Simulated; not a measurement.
# TiB: enthalpy against pressure

TiB, F-43m, a = 4.960 Å. The structure is a COD entry; whether it is the stable form wasn't checked. The program: PBE, PAW, 420 eV, Γ-centred 14×14×14 mesh on 2 atoms, Gaussian smearing 0.10 eV; no spin polarisation. Cell and atoms are relaxed at each pressure, and no other structure is tried, so the rows at high pressure may lie past a change of phase. y is the enthalpy over the state at zero pressure; there V0 = 15.250 Å³/atom. The pressures are the targets, met within 0.07 GPa.

```tsv
P (GPa)	y (eV/atom)
-2.0	-0.1922
0.0	0.0000
2.0	0.1884
5.0	?
10.0	0.9103
20.0	1.7561
40.0	3.3093
```

**Question.** Fit y = c1 P + c2 P² + c3 P³ to the other rows, say what c1 and c2 mean, and predict the missing value.

**Answer.** Least squares on the rows shown. y = 0.094891 P − 0.00040580 P² + 2.5463×10⁻⁶ P³. Since dH/dP = V, c1 is V0: 0.094891 eV/GPa × 160.2 = 15.202 Å³ against 15.250; c2 = −V0/(2B0) gives B0 = 117 GPa, where a Birch–Murnaghan fit to the volumes of the same runs (not shown) gives 101 GPa: a cubic over this range folds the higher terms into c2. At P = 5.0 the fit asked for gives 0.4646 eV/atom. The run gave 0.4647 eV/atom, so the fit is 0.0001 eV/atom too low, within the rms miss on the fitted rows (0.0005 eV/atom).

The mesh isn't the same in all rows (14×14×14, 16×16×16).

Cost: 7 of the runs behind this (inputs of 2 atoms) took 4.3 to 17 s of wall time each (median 10 s), on 1 to 2 threads of Arm Neoverse V1 (where recorded). Of these: PBE cell relaxation, 4.3 s on 2 threads. Some hosts were shared, so the times are rough. The program was a development build.
